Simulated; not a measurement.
# Au2S (Pn-3m): reference runs

Aim: a first look at Au2S with PBE, on the cell as given and on a disturbed one.

Everything below comes from runs of the program. Logs are shortened: lines on timing, memory, paths and dates and some standing lists are left out, and cuts for length are marked.

## (1) Starting point

The structure is cubic, space group Pn-3m (No. 224). Conventional cell: a = 5.021 Å, b = 5.021 Å, c = 5.021 Å, α = 90.00°, β = 90.00°, γ = 90.00°. Au (site symmetry -3m) has 2 S at 2.17 Å as nearest neighbours. Around S (site symmetry -43m) lie 4 Au at 2.17 Å.

## (2) Single point, PBE

The input, input.yaml:

```yaml
crystal:
  lattice:
    - [5.02057, 0.0, 0.0]
    - [0.0, 5.02057, 0.0]
    - [0.0, 0.0, 5.02057]
  atoms:
    - { symbol: Au, position: [0.75, 0.25, 0.75] }
    - { symbol: Au, position: [0.75, 0.75, 0.25] }
    - { symbol: Au, position: [0.25, 0.75, 0.75] }
    - { symbol: Au, position: [0.25, 0.25, 0.25] }
    - { symbol: S, position: [0.5, 0.5, 0.5] }
    - { symbol: S, position: [0.0, 0.0, 0.0] }
hamiltonian:
  xc: pbe
  pseudopotentials: { kind: paw }
kpoints:
  mp_grid: { grid: [6, 6, 6] }
scf:
  occupations: { method: fermi_dirac, width: 0.05 }
output:
  forces: true
  stress: true
  eigenvalues: true
  write_density: true
  write_potential: true
  elf: true
  volumetric_format: npy
```

Potentials or basis: built-in PAW.

Launch:

```
dft run input.yaml --threads 2 --pin off --max-ram 5120MiB --backend cpu --events-out ev --progress --plain --runs-dir out
```

The program printed:

```text
Warning: RAYON_NUM_THREADS=2 ignored (pool sized by the plan → 2); use --threads N
Engine: dft, aarch64-unknown-linux-gnu
Pseudopotentials: kind: paw
Pseudopotential: Au, paw, valence charge 19, recommended cutoff 420 eV (normal), Au.paw
Pseudopotential: S, paw, valence charge 6, recommended cutoff 420 eV (normal), S.paw
Functional definition: PBE
  parameter kappa = 0.804
  parameter beta = 0.06672455060314922
  exchange = pbe_x(kappa = kappa, mu = beta*pi^2/3)
  correlation = pbe_c(beta = beta)
Crystal: 6 atoms, lattice volume = 126.549 Å³
Basis set: ecut = 420 eV, 2517 PW (Γ), exchange–correlation on 72×72×72 points (8 copies of the dense FFT grid, shifted against one another)
Bands: 53, of which v1, the nominal top of the filled ones, is band 44 counted from 1 (43 counted from 0)
Symmetry: 48 space group operations
Space group: Pn-3m (ITA 224), of the structure as read, at distance tolerance 5.0e-5 Å
k-points: 20 of 216
Non-local potential: Au, projectors of the file, l = 0: 3, l = 1: 2, l = 2: 2, l = 3: 1
Non-local potential: S, projectors of the file, l = 0: 2, l = 1: 2, l = 2: 2
PAW form: soft (Blöchl's): semilocal exchange-correlation on the pseudo side does not see the compensation charge
PAW one-centre angular grid: Au, 590 points (default); XC on 64 Gauss nodes
PAW one-centre angular grid: S, 110 points (default); XC on 64 Gauss nodes
Initial density: superposition of atomic densities (neutral atoms: chi_scale 0, normalization atom), corrected by the library's trained network
Initial wavefunctions: pseudopotential atomic-orbital guess
Functional: x = pbe(κ = 0.804, μ = 0.2195149727645171), c = pbe(β = 0.06672455060314922)
SCF iter   1: F=—  HF=-54400.752704 eV  |F-HF|=—  |Δ(HF+E_count)|=         —  Δρ=1.45e-3  dr2=3.45e-3  ethr=1.77e-3  ⟨swp⟩=7.0  Hψ=4277  notcnv=0  defer=7
preconditioner: auto → Resta (q_TF=auto, 2.568 Å⁻¹)  ε∞=7.4  [insulator: Δε(μ)=1.370 eV  Ē_g=9.793 eV  σ=0.050 eV  W_gap=1.00  n_scr=32 (ndim 8)  ℏωp=24.7 eV  f_vac=0.020  D(μ)=0.00/eV (n_scr^D=0)  ε∞_Penn≈7.4]
SCF iter   2: F=—  HF=-54400.749984 eV  |F-HF|=—  |Δ(HF+E_count)|=   2.72e-3  Δρ=7.33e-4  dr2=8.21e-4  ethr=3.92e-6  ⟨swp⟩=2.0  Hψ=1803  notcnv=0  defer=20
SCF iter   3: F=—  HF=-54400.750675 eV  |F-HF|=—  |Δ(HF+E_count)|=   6.91e-4  Δρ=1.92e-4  dr2=7.75e-5  ethr=9.33e-7  ⟨swp⟩=2.0  Hψ=1506  notcnv=0  defer=20
SCF iter   4: F=—  HF=-54400.750940 eV  |F-HF|=—  |Δ(HF+E_count)|=   2.64e-4  Δρ=6.52e-5  dr2=5.77e-6  ethr=8.81e-8  ⟨swp⟩=2.0  Hψ=1544  notcnv=0  defer=20
SCF iter   5: F=—  HF=-54400.750944 eV  |F-HF|=—  |Δ(HF+E_count)|=   4.09e-6  Δρ=2.34e-5  dr2=5.56e-7  ethr=6.56e-9  ⟨swp⟩=2.1  Hψ=1488  notcnv=0  defer=20
SCF iter   6: F=-54400.750944 eV  HF=-54400.750944 eV  |F-HF|=5.94e-9  |Δ(HF+E_count)|=   4.47e-7  Δρ=5.54e-6  dr2=3.59e-8  ethr=1.14e-10  ⟨swp⟩=13.7  Hψ=7767  notcnv=0
SCF 1 converged in 6 iterations: F = -54400.750944 eV  dr2 = 3.59e-8
SCF converged after 6 iterations
Free energy (F): -54400.750944 eV
Harris-Foulkes:  -54400.750944 eV  (|F-HF|=5.94e-9)
Internal energy: -54400.750944 eV  (E = F + TS)
E sigma→0 (E₀):  -54400.750944 eV
Entropy (-TS):   -0.000000 eV (-0.000 meV/atom)
Fermi energy:    12.359109 eV
--- Per-component energies (eV) ---
  E_band       = -1398.583676
  E_kinetic    = 2655.952478
  E_local      = -10078.733646  (includes V_loc(G=0)·N_el)
  E_nonlocal   = 348.021745
  E_hartree    = 4209.388464
  E_xc         = -1112.803741
  E_vxc        = -1284.248546  (∫ρ·V_xc dr)
  E_paw        = -40028.124002  (= ΣΔE_a)
  E_vpaw       = -1458.374280  (= ΣTr[D̂ρ^β])
  E_aug_tail   = 0.005752  (compensation charges beyond the density's cutoff)
  E_ewald      = -10394.457996
  E_smearing   = -0.000000  (= −TS)
  E_closure    = -0.000000  (closes the sum)
  Σ components = -54400.750944   (vs F -54400.750944, Δ=0.00e0)
--- Forces (eV/Å), atoms counted from 1 ---
  atom   1  Au     0.00000000    -0.00000000     0.00000000
  atom   2  Au     0.00000000    -0.00000000     0.00000000
  atom   3  Au     0.00000000    -0.00000000     0.00000000
  atom   4  Au     0.00000000    -0.00000000     0.00000000
  atom   5  S      0.00000000    -0.00000000    -0.00000000
  atom   6  S      0.00000000     0.00000000    -0.00000000
  max |Σ_I F_I| component: 9.25e-18 eV/Å
--- Stress (GPa, compression-positive) ---
       19.374129      -0.000000       0.000000
       -0.000000      19.374129       0.000000
        0.000000       0.000000      19.374129
  P = ⅓ Tr σ = 19.3741 GPa (193.741 kbar)
--- Band table (eV; the first three rows and the last of 20) ---
  k-point 0: bands = ["-92.9984", "-92.9979", "-92.9979", "-92.9979", "-44.9120", "-44.8941", "-44.8941", "-44.8941", "-44.2668", "-44.2668", "-44.2584", "-44.2584", "-44.2584", "-44.2554", "-44.2554", "-44.2554", "-3.7142", "-1.7279", "3.6477", "3.6477", "3.6477", "6.9682", "7.3060", "7.3060", "7.3660", "7.3660", "7.3660", "8.2690", "8.2690", "8.2690", "8.7253", "8.7253", "8.8412", "8.8412", "8.8412", "8.8662", "8.8662", "8.8662", "9.6081", "9.6081", "9.6081", "11.6339", "11.6339", "11.6339", "13.0166", "13.0166", "14.7593", "18.8446", "18.8446", "18.8446", "19.2761", "19.2761", "19.2761"]
  k-point 1: bands = ["-92.9983", "-92.9980", "-92.9979", "-92.9979", "-44.9108", "-44.8953", "-44.8941", "-44.8941", "-44.2662", "-44.2660", "-44.2590", "-44.2583", "-44.2583", "-44.2562", "-44.2555", "-44.2555", "-3.6131", "-1.9155", "3.7369", "3.7369", "3.9101", "6.8947", "6.8947", "6.9763", "7.1286", "7.3826", "7.4402", "8.2698", "8.2698", "8.2820", "8.7225", "8.7345", "8.7601", "8.8125", "8.8623", "8.8623", "9.4189", "9.4189", "9.4548", "9.5767", "9.5767", "10.6547", "11.5679", "11.5679", "13.4312", "14.2814", "15.0063", "17.8293", "17.8293", "18.5263", "18.6002", "19.5489", "19.5489"]
  k-point 2: bands = ["-92.9983", "-92.9980", "-92.9979", "-92.9979", "-44.9075", "-44.8985", "-44.8941", "-44.8941", "-44.2647", "-44.2639", "-44.2605", "-44.2582", "-44.2579", "-44.2579", "-44.2559", "-44.2559", "-3.3217", "-2.3648", "3.9555", "3.9555", "4.5786", "6.2152", "6.2152", "6.3050", "7.4205", "7.6075", "7.6186", "8.3513", "8.3582", "8.3582", "8.3815", "8.6727", "8.6958", "8.8594", "8.8715", "8.8715", "9.2077", "9.4478", "9.4478", "9.5190", "10.3197", "10.3197", "11.3832", "11.3832", "14.4486", "15.6844", "16.2461", "16.9058", "16.9058", "17.2361", "17.7255", "18.8889", "18.8889"]
  k-point 19: bands = ["-92.9981", "-92.9980", "-92.9980", "-92.9980", "-44.9125", "-44.8939", "-44.8939", "-44.8939", "-44.2659", "-44.2659", "-44.2659", "-44.2559", "-44.2559", "-44.2551", "-44.2551", "-44.2551", "-3.5548", "-1.8235", "3.7281", "3.7281", "3.7281", "7.4616", "7.4616", "7.4616", "7.4689", "7.4689", "7.4689", "7.5261", "7.5261", "8.4831", "8.4831", "8.4831", "8.5190", "8.5190", "8.5190", "8.9994", "8.9994", "8.9994", "9.5267", "9.5267", "10.5902", "10.7738", "10.7738", "10.7738", "14.9351", "14.9351", "14.9351", "18.0061", "18.0061", "18.0061", "18.1740", "18.8500", "19.3504"]
```

It took 4 s on 2 threads of Arm Neoverse V2, shared host; peak memory 0.43 GiB.

Results:

```yaml
Free_energy: -54400.7509 eV
Pressure: 19.4 GPa
Band_gap_on_the_k_mesh: 1.38 eV, direct
```

Caveat: so large a pressure means that the cell lies far from this level's equilibrium, or that cutoff or potentials fall short; spin-orbit coupling is left out, which moves the levels of the heavy elements. A k mesh can miss the band edges.

## (3) Single point, PBE (atoms moved at random, drawn with an rms of 0.05 Å)

The input, input.yaml:

```yaml
crystal:
  lattice:
    - [5.02057, 0.0, 0.0]
    - [0.0, 5.02057, 0.0]
    - [0.0, 0.0, 5.02057]
  atoms:
    - { symbol: Au, position: [0.750726, 0.258413, 0.748506] }
    - { symbol: Au, position: [0.74527, 0.743323, 0.258305] }
    - { symbol: Au, position: [0.243196, 0.747615, 0.756542] }
    - { symbol: Au, position: [0.253009, 0.251397, 0.249711] }
    - { symbol: S, position: [0.503317, 0.498399, 0.494165] }
    - { symbol: S, position: [-0.003512, 0.004907, -0.002826] }
hamiltonian:
  xc: pbe
  pseudopotentials: { kind: paw }
kpoints:
  mp_grid: { grid: [6, 6, 6] }
scf:
  occupations: { method: fermi_dirac, width: 0.05 }
output:
  forces: true
  stress: true
  eigenvalues: true
  write_density: true
  write_potential: true
  elf: true
  volumetric_format: npy
```

Potentials or basis: built-in PAW.

Launch:

```
dft run input.yaml --threads 2 --pin off --max-ram 5120MiB --backend cpu --events-out ev --progress --plain --runs-dir out
```

Wall time 36 s (2 threads of Arm Neoverse V2, shared host); peak memory 0.7 GiB.

The run converged. Its results:

- Free energy: -54400.6031 eV
- Pressure: 19.9 GPa
- Largest force: 2.635 eV/Å
- Band gap on the k mesh: 1.35 eV, direct

Forces on the atoms (eV/Å):
```
Au   0.181 -0.256  0.196
Au   1.428  1.617 -1.513
Au   0.667 -0.629 -0.740
Au  -0.383 -0.421 -0.405
S   -1.484  0.098  1.498
S   -0.408 -0.409  0.964
```

Stress tensor (GPa, compression positive):
```
19.88  0.94  1.14
 0.94 19.94 -1.73
 1.14 -1.73 19.75
```

Levels at points of the mesh, in eV from the valence-band top:
```
              k point  band 40  band 41  band 42  band 43  band 44  band 45  band 46  band 47  band 48  band 49
   (0.00, 0.00, 0.00)    -2.05    -2.04    -0.06    -0.04     0.00     1.35     1.36     3.09     7.02     7.19
  (0.00, 0.00, -0.50)    -2.26    -0.87    -0.69    -0.56    -0.49     4.10     4.11     4.74     4.93     4.96
  (0.00, -0.50, 0.00)    -2.26    -0.81    -0.71    -0.54    -0.53     4.02     4.20     4.73     4.85     4.97
 (0.00, -0.50, -0.50)    -2.05    -0.86    -0.84    -0.71    -0.66     2.48     2.60     3.95     4.08     6.45
  (-0.50, 0.00, 0.00)    -2.25    -0.86    -0.70    -0.55    -0.49     4.08     4.13     4.71     4.86     5.03
 (-0.50, 0.00, -0.50)    -2.07    -0.87    -0.78    -0.71    -0.70     2.37     2.70     3.96     4.07     6.43
 (-0.50, -0.50, 0.00)    -2.06    -0.91    -0.80    -0.72    -0.64     2.51     2.56     3.97     4.06     6.47
(-0.50, -0.50, -0.50)    -2.14    -1.09    -0.91    -0.90    -0.87     3.22     3.26     3.37     6.14     6.37
```

Caveat: spin-orbit coupling is left out, which moves the levels of the heavy elements.
